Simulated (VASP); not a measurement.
# BeSe (I-4m2) in VASP: notebook, part 2 of 2

VASP 6.6.1. Earlier steps stand in the parts before.

## 4. Single point, PBE (strain -0.0750 x Voigt [1, 1, 0, 0, 0, 0], atoms carried along)

Contents of INCAR:

```
ALGO     = Normal         # electronic algorithm
EDIFF    = 1E-6           # SCF threshold, eV
ENCUT    = 520            # plane-wave cutoff, eV
GGA      = PE             # functional
ISIF     = 2              # what is computed and relaxed
ISMEAR   = 0              # smearing method
LASPH    = T              # aspherical terms in the spheres
LCHARG   = F              # write CHGCAR
LREAL    = F              # projectors in reciprocal space
LWAVE    = F              # write WAVECAR
NBANDS   = 11             # bands
NELM     = 80             # most SCF steps
PREC     = Accurate       # precision mode
SIGMA    = 0.05           # smearing width, eV
```

Contents of KPOINTS:

```
k-points
0
Gamma
  8 8 8
```

Contents of POSCAR:

```
BeSe
1.0
    0.0000000000      2.3448750000      2.5350000000
    2.3448750000      0.0000000000      2.5350000000
    2.3448750000      2.3448750000      0.0000000000
Be Se
1 1
Direct
    0.0000000000      0.0000000000      0.0000000000
    0.7500000000      0.7500000000      0.7500000000
```

Potentials or basis: VASP PAW PBE potentials, release 64 (Be, Se).

Run with:

```bash
$ cat potpaw_PBE.64/Be/POTCAR potpaw_PBE.64/Se/POTCAR > POTCAR
$ mpirun -np 1 vasp_std > vasp.out
```

OUTCAR:

```text
EDIFF = 1E-6
   ENCUT = 520
   GGA = PE
   ISIF = 2
   ISMEAR = 0
   LASPH = T
   LREAL = F
   NELM = 80
   PREC = Accurate

 ion  position               nearest neighbor table
   1  0.000  0.000  0.000-   2 2.09   2 2.09   2 2.09   2 2.09
   2  0.750  0.750  0.750-   1 2.09   1 2.09   1 2.09   1 2.09

  LATTYP: Found a body centered tetragonal cell.
 ALAT       =     3.3161540271
 C/A-ratio  =     1.5288795269

  Lattice vectors:

 A1 = (  -2.3448750000,   0.0000000000,   2.5350000000)
 A2 = (   2.3448750000,   0.0000000000,   2.5350000000)
 A3 = (   0.0000000000,   2.3448750000,  -2.5350000000)

Analysis of symmetry for initial positions (statically):
=====================================================================
 Subroutine PRICEL returns:
 Original cell was already a primitive cell.

 Routine SETGRP: Setting up the symmetry group for a
 body centered tetragonal supercell.

 Subroutine GETGRP returns: Found  8 space group operations
 (whereof  8 operations were pure point group operations)
 out of a pool of 16 trial point group operations.

The static configuration has the point symmetry D_2d.
[... 173 lines left out ...]
      2       5.0795      2.00000
      3       5.6664      2.00000
      4       5.6664      2.00000
      5      10.3729      0.00000
      6      10.3729      0.00000
      7      10.5266      0.00000
      8      11.4002      0.00000
      9      17.3419      0.00000
     10      18.6073      0.00000
     11      19.1508      0.00000
[... 309 lines left out ...]
 k-point    24 :       0.3750   -0.0000    0.1250
  band No.  band energies     occupation
      1      -8.3448      2.00000
      2      -0.1083      2.00000
      3       3.3350      2.00000
      4       4.0083      2.00000
      5      10.0482      0.00000
      6      11.9680      0.00000
      7      13.0632      0.00000
      8      13.8814      0.00000
      9      18.4589      0.00000
     10      19.4679      0.00000
     11      20.6292      0.00000

 [... further k-points ...]

------------------------ aborting loop because EDIFF is reached ----------------------------------------

  FORCE on cell =-STRESS in cart. coord.  units (eV):
  Direction    XX          YY          ZZ          XY          YZ          ZX
  --------------------------------------------------------------------------------------
  -------------------------------------------------------------------------------------
  Total        4.9018530      4.9018530      3.4780647      0.0000000      0.0000000     -0.0000000
  in kB      281.7237840    281.7237840    199.8945212      0.0000000      0.0000000     -0.0000000
  external PRESSURE =     254.4473630 kB  Pullay stress =       0.0000000 kB

 VOLUME and BASIS-vectors are now :
 -----------------------------------------------------------------------------
  energy-cutoff  :      520.00
  volume of cell :       27.88
      direct lattice vectors                 reciprocal lattice vectors
     0.000000000  2.344875000  2.535000000    -0.213230982  0.213230982  0.197238659
     2.344875000  0.000000000  2.535000000     0.213230982 -0.213230982  0.197238659
     2.344875000  2.344875000  0.000000000     0.213230982  0.213230982 -0.197238659

 POSITION                                       TOTAL-FORCE (eV/Angst)
 -----------------------------------------------------------------------------------
      0.00000      0.00000      0.00000        -0.000000     -0.000000     -0.000000
      3.51731      3.51731      3.80250         0.000000      0.000000      0.000000
 -----------------------------------------------------------------------------------
    total drift:                               -0.000000     -0.000000      0.000000

  FREE ENERGIE OF THE ION-ELECTRON SYSTEM (eV)
  ---------------------------------------------------
  free  energy   TOTEN  =        -8.3642344859 eV

  energy  without entropy=       -8.3642344859  energy(sigma->0) =       -8.36423449
```

OSZICAR:

```text
N       E                     dE             d eps       ncg     rms          rms(c)
DAV:   1     0.225399338112E+02    0.22540E+02   -0.39297E+03  1298   0.632E+02
DAV:   2    -0.755823546335E+01   -0.30098E+02   -0.28795E+02  1719   0.117E+02
DAV:   3    -0.862688639419E+01   -0.10687E+01   -0.10664E+01  1679   0.220E+01
DAV:   4    -0.863038383210E+01   -0.34974E-02   -0.34972E-02  1562   0.142E+00
DAV:   5    -0.863039285418E+01   -0.90221E-05   -0.90220E-05  1658   0.758E-02    0.445E+00
DAV:   6    -0.843387450612E+01    0.19652E+00   -0.12516E-01  1620   0.203E+00    0.270E+00
DAV:   7    -0.836273109754E+01    0.71143E-01   -0.16622E-01  1734   0.223E+00    0.399E-01
DAV:   8    -0.836401492162E+01   -0.12838E-02   -0.51306E-03  1457   0.461E-01    0.112E-01
DAV:   9    -0.836423080282E+01   -0.21588E-03   -0.32508E-04  1600   0.116E-01    0.216E-02
DAV:  10    -0.836423137503E+01   -0.57220E-06   -0.20941E-05  1581   0.239E-02    0.146E-02
DAV:  11    -0.836423447531E+01   -0.31003E-05   -0.51137E-06  1514   0.152E-02    0.694E-04
DAV:  12    -0.836423448595E+01   -0.10635E-07   -0.79746E-08   990   0.179E-03
   1 F= -.83642345E+01 E0= -.83642345E+01  d E =-.296451E-12
```

stdout:

```text
POSCAR found type information on POSCAR BeSe
 POSCAR found :  2 types and       2 ions
 scaLAPACK will be used
 LDA part: xc-table for (Slater+PW92), standard interpolation
 POSCAR, INCAR and KPOINTS ok, starting setup
 FFT: planning ... GRIDC
 FFT: planning ... GRID_SOFT
 FFT: planning ... GRID
 WAVECAR not read
 entering main loop
```

It took 11 s on 1 thread of AMD EPYC 9R45 (Zen 5), shared host; peak memory 0.13 GiB.

Results:

```yaml
Free_energy: -8.3642 eV
Pressure: 25.4 GPa
Band_gap_on_the_k_mesh: 1.68 eV, indirect (least direct gap 4.71 eV)
```

Stress tensor (GPa, compression positive):
```
28.17  0.00  0.00
 0.00 28.17  0.00
 0.00  0.00 19.99
```

Levels at points of the mesh, in eV from the valence-band top:
| k point | band 1 | band 2 | band 3 | band 4 | band 5 | band 6 | band 7 | band 8 |
| --- | --- | --- | --- | --- | --- | --- | --- | --- |
| (0.00, 0.00, 0.00) | -15.47 | -0.59 | 0.00 | 0.00 | 4.71 | 4.71 | 4.86 | 5.73 |
| (0.50, 0.00, 0.00) | -13.55 | -7.33 | -2.06 | -1.14 | 4.31 | 5.94 | 6.13 | 10.31 |
| (0.50, 0.50, 0.00) | -13.20 | -6.80 | -3.15 | -3.15 | 2.42 | 4.32 | 13.13 | 13.13 |
| (0.50, 0.00, 0.50) | -12.72 | -6.24 | -3.95 | -3.78 | 1.68 | 3.57 | 12.62 | 12.95 |

Caveat: so large a pressure means that the cell lies far from this level's equilibrium, or that cutoff or potentials fall short.

## 5. Overview

| cell | gap on the mesh (eV) | pressure (GPa) |
| --- | --- | --- |
| strain -0.0250 x Voigt [1, 1, 0, 0, 0, 0], atoms carried along | 2.28 | 10.9 |
| strain +0.0875 x Voigt [1, 1, 0, 0, 0, 0], atoms carried along | 2.35 | -6.3 |
| strain -0.0750 x Voigt [1, 1, 0, 0, 0, 0], atoms carried along | 1.68 | 25.4 |

Alike in all rows: task single point; level PBE; potentials or basis VASP PAW PBE potentials, release 64 (Be, Se); no spin polarisation; k mesh 8 × 8 × 8; cutoff (eV) 520; smearing gaussian 0.05 eV.

Caveats: so large a pressure means that the cell lies far from this level's equilibrium, or that cutoff or potentials fall short (some runs).

Total energies depend on the potentials used, so only differences within one code and one set of settings carry meaning.
